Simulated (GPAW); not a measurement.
Wanted: an ASE script for a GPAW 26.7.0 run.

- Task: single point
- Functional: r2SCAN
- Potentials or basis: GPAW PAW data sets (gpaw-data 1.2.1)
- Cutoff: 500 eV
- Basis: pw
- k mesh: 10 × 10 × 6
- Occupations: fermi-dirac, width 0.05 eV
- Spin: collinear spin, ferromagnetic start
- Starting moments: [4.0, 4.0] μB
- Maxiter: 120
- Convergence: default

The structure of Fe lies in Fe.cif:

```cif
data_Fe
_cell_length_a 2.43415759
_cell_length_b 2.43415759
_cell_length_c 3.84193447
_cell_angle_alpha 90.00000000
_cell_angle_beta 90.00000000
_cell_angle_gamma 120.00000000
_space_group_name_H-M_alt 'P6_3/mmc'
_space_group_name_Hall '-P 6c 2c'
_space_group_IT_number 194
loop_
_space_group_symop_operation_xyz
'x,y,z'
'-x,-y,-z'
'x-y,x,z+1/2'
'-x+y,-x,-z+1/2'
'-y,x-y,z'
'y,-x+y,-z'
'-x,-y,z+1/2'
'x,y,-z+1/2'
'-x+y,-x,z'
'x-y,x,-z'
'y,-x+y,z+1/2'
'-y,x-y,-z+1/2'
'-y,-x,-z+1/2'
'y,x,z+1/2'
'-x,-x+y,-z'
'x,x-y,z'
'-x+y,y,-z+1/2'
'x-y,-y,z+1/2'
'y,x,-z'
'-y,-x,z'
'x,x-y,-z+1/2'
'-x,-x+y,z+1/2'
'x-y,-y,-z'
'-x+y,y,z'
loop_
_atom_site_label
_atom_site_type_symbol
_atom_site_symmetry_multiplicity
_atom_site_Wyckoff_symbol
_atom_site_fract_x
_atom_site_fract_y
_atom_site_fract_z
_atom_site_occupancy
Fe1 Fe 2 c 0.6666666667 0.3333333333 0.7500000000 1
```

This isn't the form of Fe at room conditions, which is bcc.

The input as run:

run.py

```python
from ase.dft.bandgap import bandgap
from ase.io import read, write
from ase.units import GPa
from gpaw import GPAW, PW

atoms = read('Fe.cif')
atoms.set_initial_magnetic_moments([4.0, 4.0])

calc = GPAW(mode=PW(500),
            xc='MGGA_X_R2SCAN+MGGA_C_R2SCAN',
            kpts={'size': (10, 10, 6), 'gamma': True},
            occupations={'name': 'fermi-dirac', 'width': 0.05},
            nbands=19,
            maxiter=120,
            txt='gpaw.txt')
atoms.calc = calc
energy = atoms.get_potential_energy()
forces = atoms.get_forces()
stress = atoms.get_stress()
calc.write('gs.gpw')
write('result.traj', atoms)
print(f'Energy: {energy:.6f} eV')
print('Forces (eV/A):')
print(forces.round(4))
print('Stress (GPa):', (stress / GPa).round(3))
print('Moments:', calc.get_magnetic_moments().round(3))
print('Fermi level:', round(calc.get_fermi_level(), 4), 'eV')
print(f'Gap: {bandgap(calc)[0]:.4f} eV, direct: {bandgap(calc, direct=True)[0]:.4f} eV')
```

Potentials or basis: GPAW PAW data sets (gpaw-data 1.2.1), pw.

The run is started by

```console
$ OMP_NUM_THREADS=1 python run.py
```

Results of the run:

```json
{"Pressure": "60.9 GPa", "Band gap on the k mesh": "none (metal or under the smearing width)", "Net moment": "5.27 μB per cell", "Site moments": "Fe +2.69 μB"}
```

Caveat: the cutoff is short for stress and forces, so pressures can be off by a GPa or more; the pressure on the cell as given is tens of GPa; the PAW data sets were made with another functional, which shifts forces and pressure a little.

Wall time 71 s on 1 thread of Arm Neoverse V2, with other jobs on the host, peak memory 0.23 GiB.
